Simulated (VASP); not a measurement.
# Mg2Sn (Fm-3m) in VASP: elastic constants with PBEsol

Aim: the elastic constants of Mg2Sn with PBEsol.

Everything below comes from runs of VASP 6.6.1. Logs are shortened: lines on timing, memory, paths and dates and some standing lists are left out, and cuts for length are marked.

**1. The cell of the first run**

The structure is cubic, space group Fm-3m (No. 225). Conventional cell: a = 6.874 Å, b = 6.874 Å, c = 6.874 Å, α = 90.00°, β = 90.00°, γ = 90.00°. Within 3.9 Å of Mg (site symmetry -43m) lie 4 Sn at 2.98 Å and 6 Mg at 3.44 Å. Sn (site symmetry m-3m) has 8 Mg at 2.98 Å within 3.9 Å.

**2. Elastic constants, PBEsol**

Input file INCAR:

```
SYSTEM = Mg2Sn
PREC = Accurate
ENCUT = 600
EDIFF = 1E-8
ISMEAR = 0
SIGMA = 0.1
LREAL = .False.
LASPH = .True.
NELM = 120
ALGO = Normal
ISIF = 3
LWAVE = .False.
LCHARG = .True.
GGA = PS
NBANDS = 16
IBRION = 6
NFREE = 2
POTIM = 0.015
NSW = 1
GGA_COMPAT = .False.
```

Input file KPOINTS:

```
Automatic mesh
0
Gamma
  10 10 10
  0 0 0
```

Input file POSCAR:

```
Mg2Sn
1.0
    0.0000000000      3.4368900000      3.4368900000
    3.4368900000      0.0000000000      3.4368900000
    3.4368900000      3.4368900000      0.0000000000
Mg Sn
2 1
Direct
    0.2500000000      0.2500000000      0.2500000000
    0.7500000000      0.7500000000      0.7500000000
    0.0000000000      0.0000000000      0.0000000000
```

Potentials or basis: VASP PAW PBE potentials, release 64 (Mg, Sn_d).

Launch:

```sh
$ cat potpaw_PBE.64/Mg/POTCAR potpaw_PBE.64/Sn_d/POTCAR > POTCAR
$ mpirun -np 1 vasp_std > vasp.out
```

OUTCAR:

```text
SYSTEM = Mg2Sn
   PREC = Accurate
   ENCUT = 600
   EDIFF = 1E-8
   ISMEAR = 0
   LREAL = .False.
   LASPH = .True.
   NELM = 120
   ISIF = 3
   GGA = PS
   IBRION = 6
   NFREE = 2
   POTIM = 0.015
   NSW = 1

 ion  position               nearest neighbor table
   1  0.250  0.250  0.250-   3 2.98   3 2.98   3 2.98   3 2.98   2 3.44   2 3.44   2 3.44   2 3.44
                             2 3.44   2 3.44
   2  0.750  0.750  0.750-   3 2.98   3 2.98   3 2.98   3 2.98   1 3.44   1 3.44   1 3.44   1 3.44
                             1 3.44   1 3.44
   3  0.000  0.000  0.000-   2 2.98   2 2.98   2 2.98   1 2.98   2 2.98   1 2.98   1 2.98   1 2.98

  LATTYP: Found a face centered cubic cell.
 ALAT       =     6.8737800000

  Lattice vectors:

 A1 = (   0.0000000000,   3.4368900000,   3.4368900000)
 A2 = (   3.4368900000,   0.0000000000,   3.4368900000)
 A3 = (   3.4368900000,   3.4368900000,   0.0000000000)

Analysis of symmetry for initial positions (statically):
=====================================================================
 Subroutine PRICEL returns:
 Original cell was already a primitive cell.

 Routine SETGRP: Setting up the symmetry group for a
 face centered cubic supercell.

 Subroutine GETGRP returns: Found 48 space group operations
 (whereof 48 operations were pure point group operations)
 out of a pool of 48 trial point group operations.

The static configuration has the point symmetry O_h .

Analysis of symmetry for dynamics (positions and initial velocities):
=====================================================================
 Subroutine PRICEL returns:
 Original cell was already a primitive cell.

 Routine SETGRP: Setting up the symmetry group for a
 face centered cubic supercell.

 Subroutine GETGRP returns: Found 48 space group operations
 (whereof 48 operations were pure point group operations)
 out of a pool of 48 trial point group operations.

The dynamic configuration has the point symmetry O_h .

[... 806 lines left out ...]
     15      10.7913      0.00000
     16      11.4002      0.00000

 [... further k-points ...]

------------------------ aborting loop because EDIFF is reached ----------------------------------------

  FORCE on cell =-STRESS in cart. coord.  units (eV):
  Direction    XX          YY          ZZ          XY          YZ          ZX
  --------------------------------------------------------------------------------------
  -------------------------------------------------------------------------------------
  Total       -1.1470363     -1.1460251     -1.1460251      0.0000000      0.0000000      0.0000000
  in kB      -22.6339753    -22.6140218    -22.6140218      0.0000000      0.0000000      0.0000000
  external PRESSURE =     -22.6206729 kB  Pullay stress =       0.0000000 kB
[... 18 lines left out ...]
  FREE ENERGIE OF THE ION-ELECTRON SYSTEM (eV)
  ---------------------------------------------------
  free  energy   TOTEN  =        -8.2996247742 eV

  energy  without entropy=       -8.2975777814  energy(sigma->0) =       -8.29860128

 INTERNAL STRAIN TENSORS FROM STRAINED CELLS
 ============================================

 INTERNAL STRAIN TENSOR FOR ION    1 for displacements in x,y,z  (eV/Angst):
          X           Y           Z          XY          YZ          ZX
  --------------------------------------------------------------------------------
  x    -0.00000    -0.00000     0.00000    -0.00000    -1.84895    -0.00000
  y     0.00000    -0.00000     0.00000    -0.00000    -0.00000    -1.84893
  z     0.00000    -0.00000     0.00000    -1.84893     0.00000     0.00000

 INTERNAL STRAIN TENSORS FROM DISPLACED ATOMS
 ============================================

 INTERNAL STRAIN TENSOR FOR ION    1 for displacements in x,y,z  (eV/Angst):
          X           Y           Z          XY          YZ          ZX
  --------------------------------------------------------------------------------
  x    -0.00000     0.00000     0.00000     0.00000    -1.82176     0.00000
  y    -0.00000     0.00000    -0.00000     0.00000     0.00000    -1.82176
  z    -0.00000    -0.00000     0.00000    -1.82176     0.00000     0.00000

 INTERNAL STRAIN TENSOR FOR ION    3 for displacements in x,y,z  (eV/Angst):
          X           Y           Z          XY          YZ          ZX
  --------------------------------------------------------------------------------
  x     0.00000     0.00000     0.00000     0.00000     0.00000     0.00000
  y     0.00000     0.00000     0.00000     0.00000     0.00000     0.00000
  z     0.00000     0.00000     0.00000     0.00000     0.00000     0.00000

 Eigenvectors and eigenvalues of the dynamical matrix
 ----------------------------------------------------

   1 f  =    5.878631 THz    36.936530 2PiTHz  196.090034 cm-1    24.312055 meV
             X         Y         Z           dx          dy          dz
      1.718445  1.718445  1.718445     0.054817   -0.059383   -0.702473
      5.155335  5.155335  5.155335    -0.054817    0.059383    0.702473
      0.000000  0.000000  0.000000     0.000000   -0.000000    0.000000
[... 43 lines left out ...]
   9 f/i=    0.002478 THz     0.015567 2PiTHz    0.082642 cm-1     0.010246 meV
             X         Y         Z           dx          dy          dz
      1.718445  1.718445  1.718445    -0.379631   -0.021532   -0.021415
      5.155335  5.155335  5.155335    -0.379631   -0.021532   -0.021415
      0.000000  0.000000  0.000000    -0.839883   -0.047636   -0.047377

--------------------------------------------------------------------------------------------------------

 ELASTIC MODULI CONTR FROM IONIC RELAXATION (kBar)
 Direction    XX          YY          ZZ          XY          YZ          ZX
 --------------------------------------------------------------------------------
 XX          -0.0000      0.0000     -0.0000     -0.0000     -0.0000     -0.0000
 YY           0.0000     -0.0000      0.0000     -0.0000      0.0000      0.0000
 ZZ          -0.0000      0.0000     -0.0000     -0.0000      0.0000     -0.0000
 XY          -0.0000     -0.0000     -0.0000    -38.1110     -0.0000     -0.0000
 YZ          -0.0000      0.0000      0.0000     -0.0000    -38.1110     -0.0000
 ZX          -0.0000      0.0000     -0.0000     -0.0000      0.0000    -38.1110
 --------------------------------------------------------------------------------

 TOTAL ELASTIC MODULI (kBar)
 Direction    XX          YY          ZZ          XY          YZ          ZX
 --------------------------------------------------------------------------------
 XX         647.1061    220.6364    220.6364      0.0000     -0.0000     -0.0000
 YY         220.6364    647.1061    220.6364     -0.0000      0.0000      0.0000
 ZZ         220.6364    220.6364    647.1061     -0.0000      0.0000     -0.0000
 XY           0.0000     -0.0000     -0.0000    264.0758     -0.0000     -0.0000
 YZ          -0.0000      0.0000      0.0000     -0.0000    264.0758     -0.0000
 ZX          -0.0000      0.0000     -0.0000     -0.0000      0.0000    264.0758
 --------------------------------------------------------------------------------
```

OSZICAR:

```text
N       E                     dE             d eps       ncg     rms          rms(c)
DAV:   1     0.969420287513E+02    0.96942E+02   -0.88963E+03  1504   0.125E+03
DAV:   2    -0.577338868374E+00   -0.97519E+02   -0.94925E+02  1608   0.314E+02
DAV:   3    -0.843757364826E+01   -0.78602E+01   -0.77929E+01  2048   0.765E+01
[... 204 lines left out ...]
DAV:   5    -0.829962489787E+01   -0.58518E-07   -0.11571E-05  3832   0.224E-02    0.359E-03
DAV:   6    -0.829962472015E+01    0.17772E-06   -0.12900E-06  4496   0.102E-02    0.149E-03
DAV:   7    -0.829962476692E+01   -0.46767E-07   -0.82127E-08  3992   0.267E-03    0.823E-04
DAV:   8    -0.829962477839E+01   -0.11472E-07   -0.48238E-09  2088   0.453E-04    0.655E-05
DAV:   9    -0.829962477421E+01    0.41791E-08   -0.98501E-10  1912   0.286E-04
  17 F= -.82996248E+01 E0= -.82986013E+01  d E =-.204699E-02
```

stdout:

```text
POSCAR found type information on POSCAR MgSn
 POSCAR found :  2 types and       3 ions
 scaLAPACK will be used
 -----------------------------------------------------------------------------
|                                                                             |
|                                                                             |
|     You enforced a specific xc type in the INCAR file but a different       |
|     I HOPE YOU KNOW WHAT YOU ARE DOING!                                     |
|                                                                             |
[... 33 lines left out ...]
 Finite differences progress:
 bond charge predicted
 Finite differences progress:
 bond charge predicted
 Finite differences progress:
 bond charge predicted
 Finite differences progress:
 bond charge predicted
 Finite differences progress:
 bond charge predicted
 Finite differences progress:
```

Wall time 21 min (1 thread of Intel Xeon 6975P-C (Granite Rapids), shared host); peak memory 0.83 GiB.

What came out:

```yaml
Elastic_constants_C11_C12_C44: 62, 20, 26 GPa
Voigt_bulk_modulus: 34 GPa
Highest_phonon_frequency_at_Γ_LO-TO_splitting_left_out: 196 cm⁻¹
```

Phonon frequencies in cm⁻¹ (negative: imaginary):
| q point | frequencies |
| --- | --- |
| (0.000, 0.000, 0.000) | 0 0 0 171 171 171 196 196 196 |

Elastic tensor in Voigt notation (GPa, in the Cartesian axes of the cell as first typed):
```
62 20 20  0  0  0
20 62 20  0  0  0
20 20 62  0  0  0
 0  0  0 26  0  0
 0  0  0  0 26  0
 0  0  0  0  0 26
```

Clamped-ion elastic tensor (GPa):
```
62 20 20  0  0  0
20 62 20  0  0  0
20 20 62  0  0  0
 0  0  0 30  0  0
 0  0  0  0 30  0
 0  0  0  0  0 30
```

Note on the elastic constants: the cell is under a tension of 2.3 GPa (a pressure of −2.3 GPa), the mean of the first three numbers on OUTCAR's first "in kB" line. That line isn't among those quoted here. With IBRION = 6, VASP's tables follow a convention in which the nine constants of the upper-left block (C11, C12, …, C33) lack the cell's pressure, while stability, moduli and sound speeds follow from the slopes of stress against strain, which include it. So 2.3 GPa was taken from those nine, and the others, such as C44, are unchanged. That makes C11 62 GPa in place of 65, and the Voigt bulk modulus 34 GPa in place of 36. The table in the OUTCAR excerpt is as VASP printed it.

Caveat: the cell is under stress, which shifts elastic constants; the PAW data sets were made with another functional, which shifts forces and pressure a little; spin-orbit coupling is left out, which moves the levels of the heavy elements.
